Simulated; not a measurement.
# EuO (Fm-3m): notebook

The runs below take EuO through relaxation of cell and atoms, with PBEsol+D4, RPBE+D3(BJ).

All numbers are computed with an electronic-structure code; they aren't measurements. Logs are shortened: lines on timing, memory, paths and dates and some standing lists are left out, and cuts for length are marked.

### Step 1. The structure

It takes space group Fm-3m (No. 225, cubic). Conventional cell: a = 5.144 Å, b = 5.144 Å, c = 5.144 Å, α = 90.00°, β = 90.00°, γ = 90.00°. Eu (site symmetry m-3m) has 6 O at 2.57 Å as nearest neighbours. O (site symmetry m-3m) is surrounded by 6 Eu at 2.57 Å.

### Step 2. Relaxation of cell and atoms, PBEsol+D4, collinear spin, ferromagnetic start

input.yaml reads:

```yaml
crystal:
  lattice:
    - [0.0, 2.57195, 2.57195]
    - [2.57195, 0.0, 2.57195]
    - [2.57195, 2.57195, 0.0]
  atoms:
    - { symbol: Eu, position: [0.0, 0.0, 0.0], spin: 7.0 }
    - { symbol: O, position: [0.5, 0.5, 0.5] }
hamiltonian:
  xc: pbesol
  pseudopotentials: { kind: paw }
  dispersion: d4
magnetization:
  spin_polarized: true
kpoints:
  mp_grid: { grid: [9, 9, 9] }
scf:
  occupations: { method: fermi_dirac, width: 0.05 }
output:
  forces: true
  stress: true
relax:
  f_tol: 0.01
  max_steps: 40
  cell: { stress_tol: 0.05 }
```

Potentials or basis: built-in PAW.

Run with:

```console
$ dft run input.yaml --threads 2 --pin off --max-ram 5632MiB --backend cpu --events-out ev --progress --plain --runs-dir out
```

What it wrote:

```text
Warning: RAYON_NUM_THREADS=2 ignored (pool sized by the plan → 2); use --threads N
Engine: dft, aarch64-unknown-linux-gnu
Pseudopotentials: kind: paw
Pseudopotential: Eu, paw, valence charge 17, recommended cutoff 420 eV (normal), Eu.paw
Pseudopotential: O, paw, valence charge 6, recommended cutoff 420 eV (normal), O.paw
Functional definition: PBEsol
  exchange = pbesol_x
  correlation = pbesol_c
Crystal: 2 atoms, lattice volume = 34.027 Å³
Basis set: ecut = 420 eV, 645 PW (Γ), exchange–correlation on 50×50×50 points (8 copies of the dense FFT grid, shifted against one another)
Bands: 19, of which v1, the nominal top of the filled ones, is band 12 counted from 1 (11 counted from 0)
Symmetry: 48 space group operations
Space group: Fm-3m (ITA 225), of the structure as read, at distance tolerance 3.2e-5 Å
Magnetic group: BNS 225.116 (UNI 1618), of the structure as read, at distance tolerance 3.2e-5 Å
k-points: 35 of 729
Non-local potential: Eu, projectors of the file, l = 0: 3, l = 1: 2, l = 2: 2, l = 3: 3
Non-local potential: O, projectors of the file, l = 0: 2, l = 1: 2, l = 2: 1
PAW form: soft (Blöchl's): semilocal exchange-correlation on the pseudo side does not see the compensation charge
PAW frozen core: Eu, regenerated for the run's functional, and the local potential with it (the file was generated under x = pbe(κ = 0.804, μ = 0.2195149727645171), c = pbe(β = 0.06672455060314922))
PAW frozen core: O, regenerated for the run's functional, and the local potential with it (the file was generated under x = pbe(κ = 0.804, μ = 0.2195149727645171), c = pbe(β = 0.06672455060314922))
PAW one-centre angular grid: Eu, 590 points (default); XC on 64 Gauss nodes
PAW one-centre angular grid: O, 110 points (default); XC on 64 Gauss nodes
Initial density: superposition of atomic densities (chi_scale 0.1, normalization cell)
Starting moments: Σ|m| = 7 μB on 1 of 2 sites
Initial wavefunctions: pseudopotential atomic-orbital guess
Functional: x = pbesol(κ = 0.804, μ = 0.12345679012345678), c = pbesol(β = 0.046)
SCF iter   1: F=—  HF=-9229.269375 eV  |F-HF|=—  |Δ(HF+E_count)|=         —  Δρ=6.10e-2 (↑5.88e-2 ↓6.10e-2)  dr2=4.98e0  dr2_m=2.33e-1  M=6.798 μB ∫|m|=6.872 μB  β_m=0.30  ethr=3.10e-3  ⟨swp⟩=5.7  Hψ=5474  notcnv=0
Mixer restart at iter 1: flushing history
preconditioner: auto → Kerker (q_TF=auto, 2.556 Å⁻¹)  [metal: Δε(μ)=0.052 eV  Ē_g=13.368 eV  σ=0.050 eV  W_gap=0.24  n_scr=14 (ndim 8)  ℏωp=29.2 eV  f_vac=0.000  D(μ)=4.00/eV (n_scr^D=58)]
spin=Collinear: Kerker preconditioning applied to the charge; magnetization (m = ρ↑ − ρ↓) channel mixes plain (no charge-response kernel on spin).
SCF iter   2: F=—  HF=-9228.498113 eV  |F-HF|=—  |Δ(HF+E_count)|=   7.71e-1  Δρ=3.16e-2 (↑3.16e-2 ↓3.10e-2)  dr2=1.23e0  dr2_m=1.28e-1  M=6.798 μB ∫|m|=6.906 μB  β_m=0.43  ethr=3.10e-3  ⟨swp⟩=2.1  Hψ=2845  notcnv=0  defer=71
SCF iter   3: F=—  HF=-9228.486565 eV  |F-HF|=—  |Δ(HF+E_count)|=   1.15e-2  Δρ=1.91e-2 (↑1.91e-2 ↓1.35e-2)  dr2=1.64e-1  dr2_m=3.18e-2  M=6.808 μB ∫|m|=6.956 μB  β_m=0.72  ethr=3.10e-3  ⟨swp⟩=2.7  Hψ=2606  notcnv=0  defer=71
SCF iter   4: F=—  HF=-9228.687593 eV  |F-HF|=—  |Δ(HF+E_count)|=         —  Δρ=1.06e-2 (↑1.06e-2 ↓3.80e-3)  dr2=5.71e-2  dr2_m=6.27e-3  M=6.894 μB ∫|m|=7.069 μB  β_m=0.72  ethr=7.13e-4  ⟨swp⟩=3.3  Hψ=2792  notcnv=0  defer=71
Mixer restart at iter 4: flushing history
SCF iter   5: F=—  HF=-9228.723537 eV  |F-HF|=—  |Δ(HF+E_count)|=   3.59e-2  Δρ=3.89e-3 (↑3.89e-3 ↓2.37e-3)  dr2=1.37e-2  dr2_m=5.34e-4  M=6.918 μB ∫|m|=7.097 μB  β_m=0.86  ethr=2.48e-4  ⟨swp⟩=2.7  Hψ=2779  notcnv=0  defer=71
SCF iter   6: F=—  HF=-9228.739001 eV  |F-HF|=—  |Δ(HF+E_count)|=   1.55e-2  Δρ=5.99e-3 (↑5.99e-3 ↓1.50e-3)  dr2=1.66e-2  dr2_m=2.33e-3  M=6.951 μB ∫|m|=7.140 μB  β_m=0.76  ethr=5.96e-5  ⟨swp⟩=2.6  Hψ=2301  notcnv=0  defer=71
SCF iter   7: F=—  HF=-9228.743243 eV  |F-HF|=—  |Δ(HF+E_count)|=   4.24e-3  Δρ=1.45e-3 (↑1.45e-3 ↓1.08e-3)  dr2=9.04e-4  dr2_m=1.27e-4  M=6.966 μB ∫|m|=7.161 μB  β_m=0.73  ethr=5.96e-5  ⟨swp⟩=2.8  Hψ=2815  notcnv=0  defer=71
SCF iter   8: F=—  HF=-9228.743746 eV  |F-HF|=—  |Δ(HF+E_count)|=   5.03e-4  Δρ=4.54e-4 (↑4.34e-4 ↓4.54e-4)  dr2=1.82e-4  dr2_m=1.03e-5  M=6.967 μB ∫|m|=7.163 μB  β_m=0.86  ethr=3.93e-6  ⟨swp⟩=2.1  Hψ=2348  notcnv=0  defer=71
SCF iter   9: F=—  HF=-9228.743917 eV  |F-HF|=—  |Δ(HF+E_count)|=   1.71e-4  Δρ=1.11e-4 (↑1.11e-4 ↓1.08e-4)  dr2=1.26e-5  dr2_m=6.48e-7  M=6.967 μB ∫|m|=7.164 μB  β_m=0.93  ethr=7.89e-7  ⟨swp⟩=2.5  Hψ=2283  notcnv=0  defer=71
SCF iter  10: F=—  HF=-9228.746084 eV  |F-HF|=—  |Δ(HF+E_count)|=   2.17e-3  Δρ=5.93e-5 (↑5.93e-5 ↓2.19e-5)  dr2=8.14e-7  dr2_m=3.74e-7  M=6.967 μB ∫|m|=7.166 μB  β_m=0.97  ethr=5.49e-8  ⟨swp⟩=2.0  Hψ=1837  notcnv=0  defer=71
SCF iter  11: F=—  HF=-9228.746085 eV  |F-HF|=—  |Δ(HF+E_count)|=   1.03e-6  Δρ=8.28e-6 (↑8.28e-6 ↓3.19e-6)  dr2=1.71e-8  dr2_m=6.81e-9  M=6.967 μB ∫|m|=7.166 μB  β_m=0.98  ethr=3.54e-9  ⟨swp⟩=2.0  Hψ=2145  notcnv=0  defer=71
SCF iter  12: F=-9228.746085 eV  HF=-9228.746085 eV  |F-HF|=3.78e-10  |Δ(HF+E_count)|=   2.89e-8  Δρ=1.46e-6 (↑8.98e-7 ↓1.46e-6)  dr2=6.76e-10  dr2_m=3.04e-10  M=6.967 μB ∫|m|=7.166 μB  ethr=7.45e-11  ⟨swp⟩=2.8  Hψ=4746  notcnv=0
SCF 1 converged in 12 iterations: F = -9228.746085 eV  dr2 = 6.76e-10
[... 79 lines left out ...]
SCF 6 converged in 6 iterations: F = -9228.888408 eV  dr2 = 4.95e-8
relax step   6: F+E_penalty+E_count = -9228.88840782 eV  Δ(F+E_penalty+E_count) = -4.735e-4 eV  max|allowed force component| = 6.935e-30 eV/Å  Δτ_max = 0.0000 Å  P = -0.005 GPa  Ω = 30.134 Å³  energy of the carried Pulay correction = +3.310e-4 eV  (6 SCF iters, dr2 threshold 2.00e-7 eV, accepted)
iter 1 solved again at ethr=9.15e-9 eV; its pass at ethr=3.10e-3 eV (dr2=2.11e-6 eV) is discarded
SCF iter   1: F=—  HF=-9228.888050 eV  |F-HF|=—  |Δ(HF+E_count)|=         —  Δρ=1.84e-5 (↑1.82e-5 ↓1.84e-5)  dr2=1.80e-7  dr2_m=5.68e-9  M=6.863 μB ∫|m|=7.051 μB  β_m=0.65  ethr=9.15e-9  ⟨swp⟩=4.5  Hψ=10499  notcnv=0
preconditioner: auto → Kerker (q_TF=auto, 2.608 Å⁻¹)  [metal: Δε(μ)=0.032 eV  Ē_g=12.954 eV  σ=0.050 eV  W_gap=0.16  n_scr=14 (ndim 8)  ℏωp=31.0 eV  f_vac=0.000  D(μ)=1.56/eV (n_scr^D=14)]
spin=Collinear: Kerker preconditioning applied to the charge; magnetization (m = ρ↑ − ρ↓) channel mixes plain (no charge-response kernel on spin).
SCF iter   2: F=—  HF=-9228.888050 eV  |F-HF|=—  |Δ(HF+E_count)|=   1.39e-7  Δρ=1.06e-5 (↑1.06e-5 ↓7.66e-6)  dr2=5.58e-8  dr2_m=2.22e-9  M=6.863 μB ∫|m|=7.051 μB  β_m=0.44  ethr=7.84e-10  ⟨swp⟩=2.1  Hψ=1900  notcnv=0
SCF iter   3: F=—  HF=-9228.888050 eV  |F-HF|=—  |Δ(HF+E_count)|=   9.53e-8  Δρ=6.02e-6 (↑6.02e-6 ↓4.67e-6)  dr2=1.79e-8  dr2_m=6.62e-10  M=6.863 μB ∫|m|=7.051 μB  β_m=0.72  ethr=2.43e-10  ⟨swp⟩=2.1  Hψ=1590  notcnv=0
SCF iter   4: F=—  HF=-9228.888050 eV  |F-HF|=—  |Δ(HF+E_count)|=   7.43e-8  Δρ=2.86e-6 (↑2.86e-6 ↓1.18e-6)  dr2=5.29e-9  dr2_m=3.64e-10  M=6.863 μB ∫|m|=7.051 μB  β_m=0.65  ethr=7.79e-11  ⟨swp⟩=2.7  Hψ=2164  notcnv=0
SCF iter   5: F=—  HF=-9228.888050 eV  |F-HF|=—  |Δ(HF+E_count)|=  9.57e-10  Δρ=1.04e-6 (↑1.04e-6 ↓9.26e-7)  dr2=6.32e-10  dr2_m=4.26e-11  M=6.863 μB ∫|m|=7.051 μB  β_m=0.82  ethr=2.30e-11  ⟨swp⟩=2.2  Hψ=2022  notcnv=0
SCF iter   6: F=—  HF=-9228.888050 eV  |F-HF|=—  |Δ(HF+E_count)|=  1.89e-10  Δρ=3.57e-7 (↑3.57e-7 ↓1.80e-7)  dr2=5.40e-11  dr2_m=7.03e-12  M=6.863 μB ∫|m|=7.051 μB  β_m=0.91  ethr=2.75e-12  ⟨swp⟩=2.0  Hψ=1839  notcnv=0
SCF iter   7: F=—  HF=-9228.888050 eV  |F-HF|=—  |Δ(HF+E_count)|=  1.82e-11  Δρ=1.48e-7 (↑1.48e-7 ↓5.34e-8)  dr2=8.99e-12  dr2_m=8.90e-13  M=6.863 μB ∫|m|=7.051 μB  β_m=0.96  ethr=1.00e-12  ⟨swp⟩=1.6  Hψ=1574  notcnv=0
SCF iter   8: F=-9228.888050 eV  HF=-9228.888050 eV  |F-HF|=1.27e-11  |Δ(HF+E_count)|=  9.09e-12  Δρ=1.82e-7 (↑1.82e-7 ↓2.35e-8)  dr2=8.32e-12  dr2_m=2.26e-12  M=6.863 μB ∫|m|=7.051 μB  ethr=1.00e-12  ⟨swp⟩=5.0  Hψ=5462  notcnv=0
SCF 7 converged in 8 iterations: F = -9228.888050 eV  dr2 = 8.32e-12
relax step   7: F+E_penalty+E_count = -9228.88805036 eV  Δ(F+E_penalty+E_count) = +3.575e-4 eV  max|allowed force component| = 4.898e-30 eV/Å  Δτ_max = 0.0000 Å  P = -0.014 GPa  Ω = 30.134 Å³  stress off target by 1.39e-2 GPa  SCF on the basis re-selected at this cell (its energy is not comparable with the rows above)  (8 SCF iters)
basis re-selected at this cell: Δ(F+E_penalty+E_count) = +3.575e-4 eV, ΔP = -0.009 GPa vs the last step (what re-selecting the basis moved, of the pressure what is left beyond the Pulay correction that the steps carried, after the strain that the cell walked since its last selection, with what the two solves' SCF thresholds leave and, on support functions, any second-order correction that the steps lacked; it is no measure of the basis error at this ecutwfc). This SCF's stress stands 1.39e-2 GPa from its target on what of the cell is left free (relax.cell.stress_tol is 5.00e-2 GPa) and its largest allowed force component is 4.90e-30 eV/Å (relax.f_tol is 1.00e-2 eV/Å): within both
SCF converged after 8 iterations
Magnetization: 6.8632 μB (14.9316 up, 8.0684 down)
Absolute magnetization: 7.0510 μB (∫|ρ↑−ρ↓|, with the PAW one-centre terms)
Spin contamination: 0.0186 ħ² per cell (⟨S²⟩ above its minimum at these occupations)
Per-site moments (μB) at R_I (Å): [(6.488784772270664, 1.0188278038546048), (-0.07621248008142978, 1.0188278038546048)]
Free energy (F): -9228.888050 eV
Harris-Foulkes:  -9228.888050 eV  (|F-HF|=1.27e-11)
Internal energy: -9228.873738 eV  (E = F + TS)
E sigma→0 (E₀):  -9228.880894 eV
Entropy (-TS):   -0.014312 eV (-7.156 meV/atom)
Fermi energy:    15.860302 eV
--- Per-component energies (eV) ---
  E_band       = 101.262825
  E_kinetic    = 536.866885
  E_local      = -1794.633899  (includes V_loc(G=0)·N_el)
  E_nonlocal   = 510.992532
  E_hartree    = 700.567693
  E_xc         = -254.468609
  E_vxc        = -303.289572  (∫ρ·V_xc dr)
  E_paw        = -6432.672078  (= ΣΔE_a)
  E_vpaw       = -249.810783  (= ΣTr[D̂ρ^β])
  E_aug_tail   = 0.002426  (compensation charges beyond the density's cutoff)
  E_ewald      = -2495.838967
  E_disp       = -0.311840  (pairwise vdW)
  E_core_change = 0.622119  (= ΣΔE_core)
  E_smearing   = -0.014312  (= −TS)
  E_closure    = 0.000000  (closes the sum)
  Σ components = -9228.888050   (vs F -9228.888050, Δ=0.00e0)
--- Forces (eV/Å), atoms counted from 1 ---
  atom   1  Eu    -0.00000000     0.00000000     0.00000000
  atom   2  O      0.00000000    -0.00000000    -0.00000000
  max |Σ_I F_I| component: 9.14e-30 eV/Å
--- Stress (GPa, compression-positive) ---
       -0.013855      -0.000000      -0.000000
       -0.000000      -0.013855      -0.000000
       -0.000000      -0.000000      -0.013855
  P = ⅓ Tr σ = -0.0139 GPa (-0.139 kbar)
--- Relaxed structure (5 steps of the walk, 5 accepted, 2 SCFs on fresh bases) ---
  F+E_penalty+E_count = -9228.88805036 eV   max|allowed force component| = 4.898e-30 eV/Å   (the final SCF, on the basis selected at the relaxed cell)
  cell:  # Å, volume = 30.1343 Å³
    - [-9.999667612331046e-34, 2.4698855851020722, 2.4698855851020722]
    - [2.4698855851020722, -2.2769943774228718e-33, 2.4698855851020722]
    - [2.4698855851020722, 2.4698855851020722, -1.2419969330183e-34]
  atoms:
    - { symbol: Eu, position: [-6.084169909266839e-35, 3.744104559548003e-35, 5.928165552619e-35] }
    - { symbol: O, position: [0.5, 0.5, 0.5] }
```

It took 13 s on 2 threads of Arm Neoverse V1, shared host; peak memory 0.33 GiB.

What came out:

* Free energy: -9228.8881 eV
* Relaxed volume: 15.07 Å³/atom
* Relaxed cell: a = 3.493 Å, b = 3.493 Å, c = 3.493 Å, α = 60.00°, β = 60.00°, γ = 60.00°
* Space group after relaxing (to 0.05 Å): Fm-3m (No. 225)
* Energy gained by relaxing: 71.0 meV/atom
* Ionic steps: 7
* Pressure after relaxing: 0.0 GPa
* Net moment: 6.86 μB per cell
* Absolute moment: 7.05 μB per cell
* Site moments: Eu +6.49; O -0.08 μB

Step by step:
```csv
step,energy change (eV),largest force (eV/Å),volume (Å³)
1,0.0000,0.0000,34.03
2,-0.1406,0.0000,29.29
3,-0.1474,0.0000,30.44
4,-0.1486,0.0000,30.24
5,-0.1418,0.0000,30.24
6,-0.1423,0.0000,30.13
7,-0.1420,0.0000,30.13
```

Final structure:
```yaml
crystal:
  lattice:
    - [0.00000, 2.46989, 2.46989]
    - [2.46989, 0.00000, 2.46989]
    - [2.46989, 2.46989, 0.00000]
  atoms:
    - { symbol: Eu, position: [0.00000, 0.00000, 0.00000] }
    - { symbol: O, position: [0.50000, 0.50000, 0.50000] }
```

Caveat: the plane-wave basis is chosen anew once the cell has moved, so the energies of steps on either side of that aren't comparable; the pressure holds a Pulay correction of +0.5 GPa for the finite cutoff; spin-orbit coupling is left out, which moves the levels of the heavy elements; the volume moved by -11 % from the deposited cell, more than functionals usually miss; a cell with one magnetic atom can't hold antiferromagnetic order, which such compounds often take; without U or exact exchange the f levels are misplaced, which can close gaps and shift moments and volumes; the PAW data sets come from PBE, with cores solved anew for the run's functional, which leaves a small shift of forces and pressure. The state reached can hang on the start; a lower one may exist.

(Part 1 of 2 ends here.)
